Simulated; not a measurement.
# SnS (Fm-3m): band structure

Does SnS (Fm-3m) have a gap, and where are its band edges? Aim: a band structure, for SnS (Fm-3m), run from a script.

Program: the Python package of the program. Level of theory: DFT PBEsol, plane waves, PAW. These are calculated values, not measurements.

**1. The structure**

The structure is cubic, space group Fm-3m (No. 225). The conventional cell has a = 5.800 Å, b = 5.800 Å, c = 5.800 Å, α = 90.00°, β = 90.00°, γ = 90.00°. Sn (site symmetry m-3m) has 6 S at 2.90 Å as nearest neighbours. Around S (site symmetry m-3m) lie 6 Sn at 2.90 Å.

sns.extxyz, read by the script:

```xyz
2
Lattice="0.0 2.9 2.9 2.9 0.0 2.9 2.9 2.9 0.0" Properties=species:S:1:pos:R:3 pbc="T T T"
Sn    2.90000000    2.90000000    2.90000000
S     0.00000000    0.00000000    0.00000000
```

**2. Script**

File run_bands.py:

```python
import dft as az
import matplotlib.pyplot as plt
import numpy as np

SETTINGS = {
    "filling": "Fermi-Dirac",
    "width_ev": 0.05,
    "k_spacing": 0.44,
    "functional": "pbesol",
    "extra_bands": 10,
}

system = az.Crystal.from_extxyz("sns.extxyz")

path = [
    ("K", (0.375, 0.375, 0.75)),
    ("G", (0.0, 0.0, 0.0)),
    ("L", (0.5, 0.5, 0.5)),
    ("W", (0.5, 0.25, 0.75)),
    ("X", (0.5, 0.0, 0.5)),
]
job = (
    system.calculation()
    .occupations(SETTINGS["filling"], width=SETTINGS["width_ev"])
    .kpoints(spacing=SETTINGS["k_spacing"])
    .functional(SETTINGS["functional"])
    .band_structure([point for _, point in path], intervals=4)
    .scf(extra_bands=SETTINGS["extra_bands"])
    .density_of_states(energy_step=0.1, projected=True)
)
out = job.run(threads=1, backend="cpu")
rep = out.report

for key in ("converged", "n_iterations", "n_electrons", "n_kpoints", "n_pw", "n_symmetry_ops", "free_energy_ev", "fermi_energy_ev"):
    print(f"{key:18s} {rep[key]}")

used = rep["setup"]
print("cutoffs (eV):", used["ecut_ev"], used["ecutrho_ev"], " FFT grid:", used["fft_dense"])
print("cell volume {:.3f} A^3, {} symmetry operations".format(used["cell_volume_ang3"], used["n_sym_ops"]))

dos = out.density_of_states()
energy = np.asarray(dos.energies_ev) - dos.fermi_ev
projected = out.projected_density_of_states()
step = energy[1] - energy[0]
for index, site in enumerate(projected.sites):
    for shell in site.shells:
        curve = sum(np.sum(part.g_bin_mean_per_ev, axis=0) for part in shell.curves)
        print(f"site {index} {site.species:2s} {shell.label:3s} filled {curve[energy <= 0].sum() * step:7.3f}  at E_F {np.interp(0, energy, curve):7.3f} /eV")

bands = out.band_structure()
fermi = bands.fermi_energy_ev
print(f"zero of the bands: {fermi:.3f} eV, the Fermi level found on the SCF mesh")
reciprocal = 2 * np.pi * np.linalg.inv(out.lattice.cell_ang).T
steps = np.linalg.norm(np.diff(bands.kpoints_frac @ reciprocal, axis=0), axis=1)
distance = np.concatenate([[0], np.cumsum(steps)])
fig, ax = plt.subplots(figsize=(5, 4))
for channel, colour in zip(bands.channels, ("C0", "C3")):
    ax.plot(distance, channel.eigenvalues_ev - fermi, colour, lw=1)
ax.set_xticks(distance[::4], [label for label, _ in path])
ax.set(ylim=(-6, 6), ylabel="E - E_F (eV)", xlim=(0, distance[-1]))
ax.grid(axis="x")
fig.savefig("bands.png", dpi=100)
first = bands.channels[0].eigenvalues_ev - fermi
near = np.argsort(np.abs(first.mean(axis=0)))[:4]
for band in sorted(near):
    print(f"band {band + 1}: {first[:, band].min():.3f} to {first[:, band].max():.3f} eV")
```

**3. Launch**

On the command line:

```sh
$ python run_bands.py
```

Output:

```text
DeckWarning: basis.ecutwfc = 420 eV, auto-derived from the records' recommended cutoffs: set by Sn (normal level)
converged          True
n_iterations       6
n_electrons        20.0
n_kpoints          10
n_pw               941
n_symmetry_ops     48
free_energy_ev     -6835.590467551431
fermi_energy_ev    8.861617168966779
cutoffs (eV): 420.0 1680.0  FFT grid: [30, 30, 30]
cell volume 48.778 A^3, 48 symmetry operations
site 0 Sn 5S  filled   1.872  at E_F   0.000 /eV
site 0 Sn 5P  filled   1.711  at E_F   0.000 /eV
site 0 Sn 4D  filled   9.998  at E_F   0.000 /eV
site 1 S  3S  filled   1.804  at E_F   0.000 /eV
site 1 S  3P  filled   4.547  at E_F   0.000 /eV
zero of the bands: 8.862 eV, the Fermi level found on the SCF mesh
band 10: -4.325 to -0.414 eV
band 11: 0.163 to 4.451 eV
band 12: 1.061 to 5.092 eV
band 13: 1.061 to 5.092 eV
```

(Warnings from the package without file and line.)

Wall time 1.9 s (1 thread of Arm Neoverse V2, shared host); peak memory 0.38 GiB.

**4. Size and end state of the run**

The report of the run holds:

| item | value |
| --- | --- |
| SCF cycles in all | 6 |
| k-points solved | 10 |
| plane waves | 941 |
| bands | 20 |
| valence electrons | 20 |
| free energy (eV) | -6835.59047 |
| Fermi level (eV) | 8.862 |
| lowest empty less highest filled level on the mesh, by band count (eV) | 1.137 |

**5. Band structure**

The run's results hold a band table, bands.tsv.

bands.tsv at the labelled points (eV, zero at the valence-band top; the bands nearest the gap):

```tsv
point	band 7	band 8	band 9	band 10	band 11	band 12	band 13	band 14
K	-7.05	-5.39	-3.44	-2.52	3.12	3.76	4.97	5.62
Γ	-4.77	-2.51	-2.51	-2.51	4.86	4.86	4.86	5.94
L	-8.23	-2.29	-2.29	0.00	0.72	1.47	1.47	8.26
W	-6.91	-5.02	-5.02	-0.98	1.78	4.45	4.45	7.67
X	-5.82	-5.81	-3.91	-3.91	2.97	5.51	5.51	5.57
```

Highest filled and lowest empty level along the path:

```
distance (1/Å)  highest filled (eV)  lowest empty (eV)
          0.00                -2.52               3.12
          1.15                -2.51               4.86
          2.09                 0.00               0.72
          2.85                -0.98               1.78
          3.39                -3.91               2.97
```

**6. The density of states that the run wrote**

From dos.tsv among the run's results, states per cell in windows of 2 eV from the Fermi level (on a coarse mesh the curve is spiky, and it ends where the bands solved end):

| from | to | states |
| --- | --- | --- |
| -10 | -8 | 0.36 |
| -8 | -6 | 1.63 |
| -6 | -4 | 1.93 |
| -4 | -2 | 2.74 |
| -2 | 0 | 1.34 |
| 0 | 2 | 1.94 |
| 2 | 4 | 3.63 |
| 4 | 6 | 1.44 |
| 6 | 8 | 1.57 |

**7. Results**

| quantity | value |
| --- | --- |
| free energy | -6835.5905 eV (-3417.7952 eV/atom) |
| gap on the path | 0.58 eV, indirect |
| valence top / conduction bottom | at L / between L and W |

**Reading.** Along this path the gap is 0.58 eV and indirect, from the valence top at L to the conduction bottom between L and W. What to keep in mind:
- A total without «per atom» is that of the cell as typed.
- Along an axis with an odd division the mesh misses the point at one half; a gap read on a finite mesh is an upper bound on this functional's gap.
- The zero of the levels is a convention of the potentials, so an absolute Fermi energy is no work function.
- Projections exist only for the shells that the potentials hold, some of them semicore, and samples at single energies can miss narrow peaks.
- The crystal has a gap of about 1.14 eV on the mesh; bins of finite width blur the band edges.
- Levels are Kohn-Sham eigenvalues on this mesh, without spin-orbit coupling.
- The density of states is complete only as far up as bands were computed.
